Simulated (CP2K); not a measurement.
Crystal: CaS (Oldhamite).

```
Ca S
1.0
     4.02061    0.00000    0.00000
     2.01030    3.48195    0.00000
     2.01030    1.16065    3.28281
Ca S
1 1
Direct
  0.00000 0.00000 0.00000
  0.50000 0.50000 0.50000
```

Program: CP2K 2026.2. Alike in all runs: task band structure; no spin polarisation; cell as given; k mesh 8 × 8 × 8.

Problem. Order these runs on this cell by their band gap on the k mesh, lowest first.
A. level LDA; potentials or basis GTH_POTENTIALS Ca GTH-PADE-q10, S GTH-PADE-q6; TZVP-MOLOPT-PBE-GTH basis; smearing fermi-dirac 0.1 eV; NGRIDS 5; points a segment of the path (NPOINTS) 10; bands added on the path 4; CUTOFF of the grids 450 Ry
B. level TB-mBJ; potentials or basis POTENTIAL_UZH Ca GTH-PBE-q10, S GTH-PBE-q6; TZVP-MOLOPT-PBE-GTH basis; smearing fermi-dirac 0.01 eV; NGRIDS 4; points a segment of the path (NPOINTS) 10; bands added on the path 2; CUTOFF of the grids 675 Ry
C. level r2SCAN; potentials or basis POTENTIAL_UZH Ca GTH-SCAN-q10, S GTH-SCAN-q6; TZVP-MOLOPT-SCAN-GTH basis; smearing fermi-dirac 0.01 eV; NGRIDS 5; points a segment of the path (NPOINTS) 8; bands added on the path 6; CUTOFF of the grids 675 Ry

Solution. A (2.37 eV), B (2.66 eV), C (3.01 eV).

Caveats: the basis of atomic orbitals isn't converged, which shifts pressures, moduli and gaps; this is a model potential without an energy functional, so only levels have meaning (some runs).

Wall times with 2 atoms in the input: LDA band structure, 13 s; r2SCAN band structure, 38 s; TB-mBJ band structure, 81 s. They ran on one thread of Arm Neoverse V2. Launch command: `OMP_NUM_THREADS=1 cp2k.psmp -i cas_bands.inp -o cas_bands.out`. This isn't a like-for-like benchmark. The hosts were shared, so the times are rough.
